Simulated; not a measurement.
# NbC (Niobocarbide) under changes of volume

One of the cells (11.158 Å³/atom); the others are scaled copies at fixed shape and fractional positions:

```
Nb C
1.0
     0.00000    2.23455    2.23455
     2.23455    0.00000    2.23455
     2.23455    2.23455    0.00000
Nb C
1 1
Direct
  0.00000 0.00000 0.00000
  0.50000 0.50000 0.50000
```

```yaml
Program: an electronic-structure code
Functional: wPBEh
Potentials_or_basis: built-in PAW
Cutoff: "420 eV (not typed: the program's choice for these potentials)"
k_mesh: 5 × 5 × 5
Occupations: fermi-dirac, width 0.05 eV
Spin: no spin polarisation
```

| volume (Å³/atom) | energy over the lowest point (meV/atom) | pressure (GPa) |
| --- | --- | --- |
| 10.488 | 36.55 | 20.6 |
| 10.711 | 13.77 | 12.3 |
| 10.934 | 1.92 | 4.8 |
| 11.158 | 0.00 | -1.9 |
| 11.381 | 6.84 | -7.9 |
| 11.604 | 21.73 | -13.4 |
| 11.827 | ? | ? |

Q: What does the run at 11.827 Å³/atom give?

A: Energy over the lowest point 43.96 meV/atom; pressure -18.3 GPa.

Worked out: A Birch-Murnaghan fit of order 3 (a polynomial in V^(-2/3)) to the other rows has its minimum at 11.09 Å³/atom with B0 = V·E''(V) = 326 GPa and B' = 4.3. It gives 43.74 meV/atom at 11.827 Å³/atom, against the run's 43.96, and -dE/dV = -18.2 GPa, against -18.3.

Energies are extrapolated to zero smearing.

Caveats: all runs use coarse meshes; the PAW data sets come from PBE, with cores solved anew for the run's functional, which leaves a small shift of forces and pressure; the thresholds are loose for stress.

Cost: 7 timed runs behind this (wPBEh single point; inputs of 2 atoms) took 5.4 to 6 s of wall time each (median 5.9 s), on 2 threads of Arm Neoverse V2. Launch command: `dft run input.yaml --threads 2 --pin off --max-ram 5632MiB --backend cpu --events-out ev --progress --plain --runs-dir out`. The hosts were shared, so the times are rough. The program was a development build.
